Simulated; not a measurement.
A plane-wave DFT run (scalar-relativistic PAW potentials unless the input names others): input and command.

```yaml
crystal:
  lattice:
    - [0.0, 2.535, 2.535]
    - [2.535, 0.0, 2.535]
    - [2.535, 2.535, 0.0]
  atoms:
    - { symbol: Be, position: [0.0, 0.0, 0.0] }
    - { symbol: Se, position: [0.7322485207, 0.7677514793, 0.7677514793] }
basis:
  ecutwfc: 420
kpoints:
  mp_grid: { grid: [8, 8, 8] }
  KSPACING: 0.3
hamiltonian:
  xc: pbe
scf:
  occupations: { method: gaussian, width: 0.02 }
  max_iter: 75
output:
  forces: true
  eigenvalues: true
  stress: true
```

```bash
dft run input.yaml --threads 1 --pin off --max-ram 1331MiB --backend cpu --events-out ev --progress --plain --runs-dir out
```

What is wrong with this input?

The program refuses it, because of a keyword of another program (kpoints.KSPACING: not typed → 0.3). Without that key it is accepted.

Abridged log:
```
Error: YAML parse error: error: line 13 column 3: unknown field `KSPACING`, expected one of mp_grid, list, band_path, initial_grid, further_shifts
  --> <input>:13:3
   |
11 | kpoints:
12 |   mp_grid: { grid: [8, 8, 8] }
13 |   KSPACING: 0.3
   |   ^ unknown field `KSPACING`, expected one of mp_grid, list, band_path, initial_grid, further_shifts
14 | hamiltonian:
15 |   xc: pbe
   |
```